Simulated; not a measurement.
ZrSiRu: single run

Input:

```yaml
crystal:
  lattice:
    - [3.388713, 5.869422, 0.0]
    - [-3.388713, 5.869422, 0.0]
    - [0.0, 0.0, 3.723133]
  atoms:
    - { symbol: Ru, position: [0.248, 0.752, 0.0], spin: 2.0 }
    - { symbol: Ru, position: [0.752, 0.0, 0.0] }
    - { symbol: Ru, position: [0.0, 0.248, 0.0] }
    - { symbol: Zr, position: [0.58, 0.42, 0.5] }
    - { symbol: Zr, position: [0.42, 0.0, 0.5] }
    - { symbol: Zr, position: [0.0, 0.58, 0.5] }
    - { symbol: Si, position: [0.0, 0.0, 0.5] }
    - { symbol: Si, position: [0.3333, 0.3334, 0.0] }
    - { symbol: Si, position: [0.6667, 0.6666, 0.0] }
  symmetry: { tolerance: 0.0003 }
kpoints:
  mp_grid: { grid: [3, 3, 5], shift: [0, 0, 0] }
scf:
  occupations: { method: fermi_dirac }
  max_iter: 100
hamiltonian:
  pseudopotentials: { kind: paw }
  xc: pbe
basis:
  ecutwfc: 420
output:
  forces: true
  stress: true
  eigenvalues: true
```

Run with:

```bash
dft run input.yaml --threads 1 --pin off --max-ram 2560MiB --backend cpu --events-out ev --progress --plain --runs-dir out
```

Origin of the cell: a database entry, scaled a little.

Output:

```
Error: inconsistent input (magnetization.spin_polarized): false but per-atom `spin:`, `per_species`, `initial_magnetization`, `magnetic_field`, or `spin_locking` is set
```

Problem. Why did it fail?

Solution. It holds a moment without spin polarisation: `magnetization` left out; `crystal.atoms[0].spin` typed as 2.0. The input was rejected before any iteration.

The run behind this (9 atoms in its input) lasted 0.02 s of wall time on one thread of Intel Xeon 6975P-C (Granite Rapids). The host was shared, so the time is rough. The program was a development build.
